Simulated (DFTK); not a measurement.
A run of DFTK 0.8.2 is set up as follows.

Contents of run.jl:

```julia
using DFTK
using PseudoPotentialData
using Unitful, UnitfulAtomic
using LinearAlgebra, Printf
include("save.jl")
disable_threading()

# lattice vectors are the columns
lattice = austrip(1u"Å") * [           0.0       2.211323       2.211323;
                 2.211323            0.0       2.211323;
                 2.211323       2.211323            0.0]
symbols   = [:Ta, :N]
positions = [[0.5, 0.5, 0.5],
             [0.0, 0.0, 0.0]]
pseudopotentials = PseudoFamily("dojo.nc.sr.pbe.v0_5.stringent.upf")
elements = Dict(s => ElementPsp(s, pseudopotentials) for s in unique(symbols))
atoms    = [elements[s] for s in symbols]

build_model(lattice, positions; symmetries=true) =
    model_DFT(lattice, atoms, positions;
              functionals=PBE(),
              temperature=austrip(0.05u"eV"),
              smearing=Smearing.FermiDirac(),
              symmetries)
Ecut  = 66.0  # hartree
kgrid = [10, 10, 10]
tol   = 1e-6
to_GPa = ustrip(uconvert(u"GPa", 1u"hartree/bohr^3"))

model = build_model(lattice, positions)
basis = PlaneWaveBasis(model; Ecut, kgrid)
display(basis)
scfres = self_consistent_field(basis;
                               tol,
                               nbandsalg=AdaptiveBands(model; n_bands_converge=21))
display(scfres.energies)
@printf "Fermi level: %.6f eV\n" ustrip(auconvert(u"eV", something(scfres.εF, NaN)))
forces = compute_forces_cart(scfres)
println("Forces (eV/Å)")
for (s, f) in zip(symbols, forces)
    @printf "%-3s %12.6f %12.6f %12.6f\n" s ustrip.(auconvert.(u"eV/Å", f))...
end
stress = compute_stresses_cart(scfres)
println("Stress (GPa)")
display(round.(stress * to_GPa; digits=4))
println("Levels at the first k-point (eV): ", round.(ustrip.(auconvert.(u"eV", scfres.eigenvalues[1][1:scfres.n_bands_converge])); digits=4))
save_scf!(scfres; forces, stress)
```

Potentials or basis: dojo.nc.sr.pbe.v0_5.stringent.upf (PBE).

The run is started by

```bash
$ julia --threads=1 run.jl  # save.jl only writes the numbers to a file and isn't shown; printed stress counts tension as positive; times include loading and compiling
```

Problem. Estimate the pressure.

Solution. -1.8 GPa.

Problem. Estimate the band gap on the k mesh.

Solution. None (metal or under the smearing width).

Spin-orbit coupling is left out, which matters for the levels of Ta.

Cost: the PBE single point behind this (2 atoms in its input) took 3.5 min of wall time on one thread of Intel Xeon 6975P-C (Granite Rapids). The host was shared with other jobs.
